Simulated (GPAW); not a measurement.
# ZrS (Fm-3m) in GPAW: notebook, part 2 of 2

GPAW 26.7.0. Earlier steps stand in the parts before.

## Step 5: Single point, PBE

run.py reads:

```python
from ase.dft.bandgap import bandgap
from ase.io import read, write
from ase.units import GPa
from gpaw import GPAW, PW

atoms = read('POSCAR')

calc = GPAW(mode=PW(600),
            xc='PBE',
            kpts={'size': (9, 9, 9), 'gamma': True},
            occupations={'name': 'methfessel-paxton', 'order': 0, 'width': 0.019000000000000003},
            nbands=19,
            convergence={'density': 1e-05, 'energy': 1e-05},
            maxiter=150,
            txt='gpaw.txt')
atoms.calc = calc
energy = atoms.get_potential_energy()
forces = atoms.get_forces()
stress = atoms.get_stress()
calc.write('gs.gpw')
write('result.traj', atoms)
print(f'Energy: {energy:.6f} eV')
print('Forces (eV/A):')
print(forces.round(4))
print('Stress (GPa):', (stress / GPa).round(3))
print('Fermi level:', round(calc.get_fermi_level(), 4), 'eV')
print(f'Gap: {bandgap(calc)[0]:.4f} eV, direct: {bandgap(calc, direct=True)[0]:.4f} eV')
```

POSCAR reads:

```
ZrS
1.0
    0.0000000000      2.6250000000      2.6250000000
    2.6250000000      0.0000000000      2.6250000000
    2.6250000000      2.6250000000      0.0000000000
Zr S
1 1
Direct
    0.0000000000      0.0000000000      0.0000000000
    0.5000000000      0.5000000000      0.5000000000
```

Potentials or basis: GPAW PAW data sets (gpaw-data 1.2.1), pw.

On the command line:

```console
$ OMP_NUM_THREADS=1 python run.py
```

gpaw.txt:

```text
__  _  _
 | _ |_)|_||  |
 |__||  | ||/\| - 26.7.0

Input parameters:
  mode=PW(ecut=600.0),
  convergence={'density': 1e-05, 'energy': 1e-05},
  kpts=MonkhorstPack(size=(9, 9, 9), gamma=True),
  maxiter=150,
  nbands=19,
  occupations=Occupations(name='methfessel-paxton', order=0, width=0.019000000000000003),
  xc=XC(name='PBE')

Diagonalizing LCAO Hamiltonian
Converting LCAO to pw mode

               S

       Zr

Atoms  # Å, Bohr magnetons
|   | symbol |        x |        y |        z |    initial magnetic moments |
|---|--------|----------|----------|----------|-----------------------------|
| 0 |     Zr | 0.000000 | 0.000000 | 0.000000 | ( 0.0000,  0.0000,  0.0000) |
| 1 |      S | 2.625000 | 2.625000 | 2.625000 | ( 0.0000,  0.0000,  0.0000) |

Unit cell  # Å
| periodic |        x |        y |        z |  lengths |    angles |
|----------|----------|----------|----------|----------|-----------|
|      yes | 0.000000 | 2.625000 | 2.625000 | 3.712311 | 60.000000 |
|      yes | 2.625000 | 0.000000 | 2.625000 | 3.712311 | 60.000000 |
|      yes | 2.625000 | 2.625000 | 0.000000 | 3.712311 | 60.000000 |

Number of symmetries: 48
Symmetry operations  # r_c * U_cc + t_c -> r_c
|    | kind |            matrix            |
|----|------|------------------------------|
|  0 |  σ   |  1, 0, 0,  1, 0,-1,  1,-1, 0 |
|  1 |  C2  |  1, 0, 0,  1,-1, 0,  1, 0,-1 |
|  2 |  E   |  1, 0, 0,  0, 1, 0,  0, 0, 1 |
|  3 |  σ   |  1, 0, 0,  0, 0, 1,  0, 1, 0 |
|  4 |  C4  |  1, 0,-1,  1, 0, 0,  1,-1, 0 |
|  5 |  S6  |  1, 0,-1,  1,-1, 0,  1, 0, 0 |
|  6 |  σ   |  1, 0,-1,  0, 1,-1,  0, 0,-1 |
|  7 |  C3  |  1, 0,-1,  0, 0,-1,  0, 1,-1 |
|  8 |  S6  |  1,-1, 0,  1, 0, 0,  1, 0,-1 |
|  9 |  C4  |  1,-1, 0,  1, 0,-1,  1, 0, 0 |
| 10 |  C3  |  1,-1, 0,  0,-1, 1,  0,-1, 0 |
| 11 |  σ   |  1,-1, 0,  0,-1, 0,  0,-1, 1 |
| 12 |  σ   |  0, 1, 0,  1, 0, 0,  0, 0, 1 |
| 13 |  C4  |  0, 1, 0,  0, 1,-1, -1, 1, 0 |
| 14 |  C3  |  0, 1, 0,  0, 0, 1,  1, 0, 0 |
| 15 |  S6  |  0, 1, 0, -1, 1, 0,  0, 1,-1 |
| 16 |  C2  |  0, 1,-1,  1, 0,-1,  0, 0,-1 |
| 17 |  σ   |  0, 1,-1,  0, 1, 0, -1, 1, 0 |
| 18 |  S4  |  0, 1,-1,  0, 0,-1,  1, 0,-1 |
| 19 |  C4  |  0, 1,-1, -1, 1, 0,  0, 1, 0 |
| 20 |  C3  |  0, 0, 1,  1, 0, 0,  0, 1, 0 |
| 21 |  σ   |  0, 0, 1,  0, 1, 0,  1, 0, 0 |
| 22 |  S6  |  0, 0, 1,  0,-1, 1, -1, 0, 1 |
| 23 |  C4  |  0, 0, 1, -1, 0, 1,  0,-1, 1 |
| 24 |  S4  |  0, 0,-1,  1, 0,-1,  0, 1,-1 |
| 25 |  C3  |  0, 0,-1,  0, 1,-1,  1, 0,-1 |
| 26 |  C2  |  0, 0,-1,  0,-1, 0, -1, 0, 0 |
| 27 |  S6  |  0, 0,-1, -1, 0, 0,  0,-1, 0 |
| 28 |  S4  |  0,-1, 1,  1,-1, 0,  0,-1, 0 |
| 29 |  C4  |  0,-1, 1,  0, 0, 1, -1, 0, 1 |
| 30 |  C2  |  0,-1, 1,  0,-1, 0,  1,-1, 0 |
| 31 |  σ   |  0,-1, 1, -1, 0, 1,  0, 0, 1 |
| 32 |  C3  |  0,-1, 0,  1,-1, 0,  0,-1, 1 |
| 33 |  S6  |  0,-1, 0,  0, 0,-1, -1, 0, 0 |
| 34 |  S4  |  0,-1, 0,  0,-1, 1,  1,-1, 0 |
| 35 |  C2  |  0,-1, 0, -1, 0, 0,  0, 0,-1 |
| 36 |  C2  | -1, 1, 0,  0, 1, 0,  0, 1,-1 |
| 37 |  S6  | -1, 1, 0,  0, 1,-1,  0, 1, 0 |
| 38 |  S4  | -1, 1, 0, -1, 0, 1, -1, 0, 0 |
| 39 |  C3  | -1, 1, 0, -1, 0, 0, -1, 0, 1 |
| 40 |  S6  | -1, 0, 1,  0, 0, 1,  0,-1, 1 |
| 41 |  C2  | -1, 0, 1,  0,-1, 1,  0, 0, 1 |
| 42 |  C3  | -1, 0, 1, -1, 1, 0, -1, 0, 0 |
| 43 |  S4  | -1, 0, 1, -1, 0, 0, -1, 1, 0 |
| 44 |  C2  | -1, 0, 0,  0, 0,-1,  0,-1, 0 |
| 45 |  i   | -1, 0, 0,  0,-1, 0,  0, 0,-1 |
| 46 |  σ   | -1, 0, 0, -1, 1, 0, -1, 0, 1 |
| 47 |  C2  | -1, 0, 0, -1, 0, 1, -1, 1, 0 |

BZ-sampling:
  Number of BZ points: 729
  Number of IBZ points: 35

  Monkhorst-Pack size: [9, 9, 9]
  Monkhorst-Pack shift: [0, 0, 0]

K-points  # in reciprocal-cell coordinates
|     |                                coordinates |     weight |
|-----|--------------------------------------------|------------|
|   0 | (  0.00000000,   0.00000000,   0.00000000) | 0.00137174 |
|   1 | (  0.11111111,   0.11111111,   0.00000000) | 0.00823045 |
|   2 | (  0.11111111,   0.11111111,   0.11111111) | 0.01097394 |
|   3 | (  0.22222222,   0.11111111,   0.11111111) | 0.01646091 |
|   4 | (  0.22222222,   0.22222222,   0.00000000) | 0.00823045 |
|   5 | (  0.22222222,   0.22222222,   0.11111111) | 0.03292181 |
|   6 | (  0.22222222,   0.22222222,   0.22222222) | 0.01097394 |
|   7 | (  0.33333333,   0.22222222,   0.11111111) | 0.03292181 |
|   8 | (  0.33333333,   0.22222222,   0.22222222) | 0.03292181 |
|   9 | (  0.33333333,   0.33333333,  -0.33333333) | 0.01646091 |
| ... |                                            |            |
|  34 | (  0.44444444,   0.44444444,   0.44444444) | 0.01097394 |

Plane wave coefficients: 1243
Cutoff: 600.0 eV

Spin-components: 1 (collinear spins)
Bands:           19
Projectors:      11
Spin-degeneracy: 2
Datatype:        complex128

Parallelization:
  kpt:    1
  domain: 1
  band:   1

Density:
  Valence electrons: 18.0
  Components: 1
  Grid points: [21 21 21]
  Charge: 0.0  # |e|

Potential:
  Grid points: [21 21 21]

species:
  Zr:
    name:    Zirconium
    Z:       40.0
    valence: 12
    core:    28
    charge:  0.0  # [|e|]
    compensation charges:
      type: gauss
      rc: 0.40  # [Å]
      lmax: 2
    cutoffs:
      filter: 2.39  # [Å]
      core: 1.59  # [Å]
    projectors
    | kind |    occ | energy [eV] | rcut [Å] |
    |------|--------|-------------|----------|
    |   4s |  2.000 |     -54.478 |    1.323 |
    |   5s |  2.000 |      -4.438 |    1.323 |
    |   4p |  6.000 |     -32.467 |    1.334 |
    |   5p |  0.000 |      -1.470 |    1.334 |
    |   4d |  2.000 |      -3.600 |    1.244 |
    |    d |        |      23.611 |    1.244 |

    Using partial waves for Zr as LCAO basis

  S:
    name:    Sulfur
    Z:       16.0
    valence: 6
    core:    10
    charge:  0.0  # [|e|]
    compensation charges:
      type: gauss
      rc: 0.24  # [Å]
      lmax: 2
    cutoffs:
      filter: 1.77  # [Å]
      core: 1.66  # [Å]
    projectors
    | kind |    occ | energy [eV] | rcut [Å] |
    |------|--------|-------------|----------|
    |   3s |  2.000 |     -17.254 |    0.974 |
    |   3p |  4.000 |      -7.008 |    0.979 |
    |    s |        |       9.957 |    0.974 |
    |    p |        |      20.203 |    0.979 |
    |    d |        |       0.000 |    0.900 |

    Using partial waves for S as LCAO basis

Reference energy: -108751.191133  # eV

eigensolver:
  PPCG
  Converge bands: occupied
  niter=2

density mixing:
  MSR1-Mixer
  Pratt-step length: 0.05
  Maximum mixing coefficient: 0.75
  Old densities: 10
  SVD Regularization: 0.005
  Good broyden scale: 1.0
  Trust region scale: 1.0
  Backstep threshold: 4.0
  History deletion threshold: 6.0
  Fourier metric: weight=20.0, sigma=0.015

occupation numbers:
  Methfessel-Paxton:
    width: 0.0190  # eV
    order: 0

poisson solver:
  ecut: 4800.0  # eV

xc functional:
  name: PBE with 2 nearest neighbor stencil

convergence criteria:
- Maximum integral of absolute [dens]ity change: 1e-05 electrons / valence electron
- Maximum [total energy] change in last 3 cyles: 1e-05 eV / valence electron
- Maximum integral of absolute [eigenst]ate change: 4e-08 eV^2 / valence electron
maximum number of iterations: 150

SCF iterations
|iter     | |      energy | eigst |  dens |
|---------|-|-------------|-------|-------|
|iter:   1| |  -14.416533 | +0.33 |       |
|iter:   2| |  -14.399064 | -1.73 | -1.35 |
|iter:   3| |  -14.306804 | -1.90 | -1.39 |
|iter:   4| |  -14.310545 | -3.26 | -1.90 |
|iter:   5| |  -14.312237 | -3.77 | -2.20 |
|iter:   6| |  -14.312246 | -5.42 | -3.29 |
|iter:   7| |  -14.312247c| -6.80 | -4.06 |
|iter:   8| |  -14.312247c| -7.50c| -4.45 |
|iter:   9| |  -14.312247c| -9.15c| -5.83c|

Converged in 9 steps
Energy contributions relative to reference atoms: (reference = -108751.191133)

Energy contributions:
  Kinetic:           7.712660
  Coulomb:          -7.818738
  Zero:              0.384523
  External:          0.000000
  Xc:              -14.590371
  Entropy:          -0.000643
  Spinorbit:         0.000000
  ----------------------------
  Free energy:     -14.312569
  Extrapolated:    -14.312247

dipole moment: (-19.136472, -19.136472, -19.136472)  # |e|*Ang

Fermi level: 11.229
Eigenvalues  # (at kpt = [0.000, 0.000, 0.000])
| band index |      eig [eV] | occ [0-2] |
|------------|---------------|-----------|
|          0 |       -38.759 |     2.000 |
|        ... |               |           |
|          5 |         7.702 |     2.000 |
|          6 |         7.702 |     2.000 |
|          7 |         7.702 |     2.000 |
|          8 |         9.913 |     2.000 |
|          9 |         9.913 |     2.000 |
|         10 |         9.913 |     2.000 |
|         11 |        10.588 |     2.000 |
|         12 |        10.588 |     2.000 |
|         13 |        13.107 |     0.000 |
|         14 |        18.481 |     0.000 |
|         15 |        23.344 |     0.000 |
|         16 |        23.344 |     0.000 |
|         17 |        23.344 |     0.000 |
|         18 |        27.670 |     0.000 |

No gap
No difference between direct/indirect transitions

Forces  # eV/Ang
|       x |        y |        z |
|---------|----------|----------|
| 0.00000 | -0.00000 | -0.00000 |  # Zr   0
| 0.00000 |  0.00000 |  0.00000 |  # S    1

Stress tensor  # eV/Ang^3
|         x |         y |        z |
|-----------|-----------|----------|
|  0.014599 | -0.000000 | 0.000000 |
| -0.000000 |  0.014599 | 0.000000 |
|  0.000000 |  0.000000 | 0.014599 |

# Writing to gs.gpw (mode='')
```

Results:

```yaml
Free_energy: -14.3126 eV
Pressure: -2.3 GPa
Band_gap_on_the_k_mesh: none (metal or under the smearing width)
```

## Step 6: Summary

| smearing | gap on the mesh (eV) | pressure (GPa) |
| --- | --- | --- |
| gaussian 0.016 eV | none | -2.3 |
| gaussian 0.017 eV | none | -2.3 |
| gaussian 0.018 eV | none | -2.3 |
| gaussian 0.019 eV | none | -2.3 |

Alike in all rows: task single point; level PBE; potentials or basis GPAW PAW data sets (gpaw-data 1.2.1), pw; no spin polarisation; cell as given; k mesh 9 × 9 × 9; cutoff (eV) 600.

Every run on the cell as given and a fine mesh finds a metal.

Total energies depend on the potentials used, so only differences within one code and one set of settings carry meaning.
